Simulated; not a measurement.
COS on a (100) slab of Pd (Fm-3m (No. 225)), 4 planes, outer planes Pd (top) and Pd (bottom), 1 a cell of 30.3 Å², relaxed and still whole (its atoms last):

```xyz
19
Lattice="5.5002 0.0000 0.0000 0.0000 5.5002 0.0000 0.0000 0.0000 26.6827" Properties=species:S:1:pos:R:3 pbc="T T T"
Pd    1.3750    1.3750    8.0000
Pd    1.3750    4.1251    8.0000
Pd    4.1251    1.3750    8.0000
Pd    4.1251    4.1251    8.0000
Pd    2.7501    2.7501    9.9446
Pd    2.7501    0.0000    9.9446
Pd    0.0000    2.7501    9.9446
Pd    0.0000    0.0000    9.9446
Pd    4.1251    4.1251   11.8829
Pd    4.1251    1.3750   11.8906
Pd    1.3750    4.1251   11.8906
Pd    1.3750    1.3750   11.9326
Pd    0.0271    0.0271   13.9021
Pd    0.0271    2.7230   13.9021
Pd    2.7230    0.0271   13.9021
Pd    2.7230    2.7230   13.9021
O     4.1251    4.1251   17.9856
C     4.1251    4.1251   16.8125
S     4.1251    4.1251   15.2020
```

Computed with DFT PBE+D3(BJ), scalar-relativistic, plane waves, PAW. Plane waves to 420 eV, a k mesh through Γ of 4×4×1 on the computed 19-atom cell and Gaussian smearing (0.10 eV); no spin polarisation. The cell repeats along c with a dipole correction in the vacuum.

It binds with 1.22 eV a molecule against the clean slab and the free molecule (no zero-point or thermal terms); its shortest contact is S–Pd 2.37 Å. Take first-order desorption with no barrier to adsorption, no reaction on the face and an assumed prefactor of 10^13 s⁻¹.

Problem. How long does a molecule stay at 400 K?

Solution. τ = ν⁻¹·exp(E/k_BT) with k_BT = 0.0345 eV: E/k_BT = 35.4, so τ ≈ 2×10^2 s. It outlasts a purge of seconds.

Problem. Where does its peak lie in a desorption experiment heated at 5 K/s?

Solution. The peak obeys E/(k_B·T_p²) = (ν/β)·exp(−E/k_BT_p). Solving gives T_p ≈ 456 K (E/k_BT_p = 31.0). An error of 0.1 eV in E moves it by about 37 K, and larger molecules have larger prefactors, which lowers it.

The molecule may also break up before it leaves, which wasn't tried.

Spin polarisation was left out, and a magnetic state may lie lower.

Wall times, where recorded: PBE+D3(BJ) cell relaxation, 1.4 s; PBE+D3(BJ) single point (3 runs, 3 to 19 atoms), 3.3 to 50 s each; PBE+D3(BJ) relaxation (4 runs, 3 to 19 atoms), 15 s to 29 min each. They ran on 4 threads of various AMD EPYC and Arm Neoverse processors. Launch command of the longest: `dft run input.yaml --threads 4 --pin off --max-ram 10240MiB --backend cpu --events-out ev --progress --plain --runs-dir out`. Each time covers all that its run computed. The hosts were shared, and the program was a development build.
